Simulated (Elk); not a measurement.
**Where the states of TaS2 lie**

```cif
data_structure
_symmetry_space_group_name_H-M 'Fmm2'
_symmetry_Int_Tables_number 42
_cell_length_a 3.2930
_cell_length_b 22.5000
_cell_length_c 5.6790
_cell_angle_alpha 90.000
_cell_angle_beta 90.000
_cell_angle_gamma 90.000
_cell_volume 420.77
loop_
_atom_site_label
_atom_site_type_symbol
_atom_site_symmetry_multiplicity
_atom_site_Wyckoff_symbol
_atom_site_fract_x
_atom_site_fract_y
_atom_site_fract_z
_atom_site_occupancy
Ta1 Ta 4 a 0.50000 0.00000 0.42000 1
S1 S 8 c 0.50000 0.09640 0.76200 1
```

The runs use the primitive cell with vectors (0.000, 11.250, 2.840), (1.647, 0.000, 2.840), (1.647, 11.250, 0.000) Å, to which the k mesh refers.

The cell comes from COD entry 1536584, which wasn't checked; take it as a given geometry.

Spin polarisation is left out, and whether a magnetic state lies lower isn't shown here.

No spin–orbit coupling, which matters for the heavy atoms here.

Computed with Elk 11.2.3 with local patches, DFT, PBE, all-electron APW+lo, Dirac cores, scalar-relativistic bands.

Numerical set-up: a Γ-centred 10×10×10 k mesh, Fermi–Dirac smearing of 0.0136 eV, R·Kmax = 8 on the mean sphere radius, lmax = 10, no spin polarisation; local orbitals for empty d or f shells were added to the species files; no run of a second program bears this one out, and levels, gaps and moments can depend on Elk's basis and start.

States per eV and cell, averaged over 0.4 eV, from -5.5 to 5.9 eV, with energies (bin centres) from the Fermi level; empty bins are left out. The partial columns, the largest 3 alone, are parts inside the muffin-tin spheres by angular momentum, or the part between the spheres (interstitial), summed over atoms of an element.

| E (eV) | total | Ta d | S p | interstitial |
| --- | --- | --- | --- | --- |
| -5.4 | 0.05 | 0.00 | 0.01 | 0.02 |
| -5.0 | 0.29 | 0.01 | 0.06 | 0.12 |
| -4.7 | 0.49 | 0.03 | 0.12 | 0.20 |
| -4.3 | 1.44 | 0.10 | 0.46 | 0.59 |
| -3.9 | 2.57 | 0.19 | 0.91 | 1.05 |
| -3.5 | 2.20 | 0.22 | 0.92 | 0.90 |
| -3.1 | 2.26 | 0.33 | 0.94 | 0.86 |
| -2.7 | 3.89 | 0.59 | 1.62 | 1.41 |
| -2.3 | 4.05 | 0.58 | 1.87 | 1.39 |
| -2.0 | 2.58 | 0.36 | 1.22 | 0.87 |
| -1.6 | 2.01 | 0.31 | 0.92 | 0.67 |
| -1.2 | 2.89 | 0.68 | 1.18 | 0.90 |
| -0.8 | 3.61 | 1.17 | 1.26 | 1.03 |
| -0.4 | 2.59 | 0.80 | 1.03 | 0.67 |
| 0.0 | 4.05 | 1.04 | 1.82 | 1.04 |
| 0.4 | 1.28 | 0.35 | 0.58 | 0.31 |
| 0.7 | 0.26 | 0.12 | 0.08 | 0.06 |
| 1.1 | 1.25 | 0.62 | 0.28 | 0.29 |
| 1.5 | 1.31 | 0.67 | 0.28 | 0.29 |
| 1.9 | 1.89 | 1.01 | 0.42 | 0.38 |
| 2.3 | 3.32 | 1.90 | 0.64 | 0.64 |
| 2.7 | 3.87 | 2.37 | 0.66 | 0.68 |
| 3.1 | 4.53 | 2.93 | 0.85 | 0.62 |
| 3.4 | 3.71 | 2.50 | 0.61 | 0.46 |
| 3.8 | 0.77 | 0.48 | 0.12 | 0.12 |
| 4.2 | 1.70 | 0.39 | 0.38 | 0.47 |
| 4.6 | 1.82 | 0.46 | 0.36 | 0.48 |
| 5.0 | 1.23 | 0.35 | 0.11 | 0.33 |
| 5.4 | 0.44 | 0.09 | 0.03 | 0.19 |
| 5.8 | 0.37 | 0.01 | 0.03 | 0.30 |

(1) Which of the resolved shells contributes most within 0.3 eV of the Fermi level?

(2) Where is the centre of the filled Ta d states between -15 eV and the top of the filled states?

Results:

(1) S p, with 45 % of all states there; Ta d follows with 26 %.

(2) -1.78 eV from the Fermi level.

Run time: the Elk run behind this (3 atoms in its input) needed 17 min (wall time) on one thread of Intel Xeon Platinum 8488C (Sapphire Rapids). The command was `OMP_NUM_THREADS=1 elk`. The host was shared with other jobs, which can slow a run.
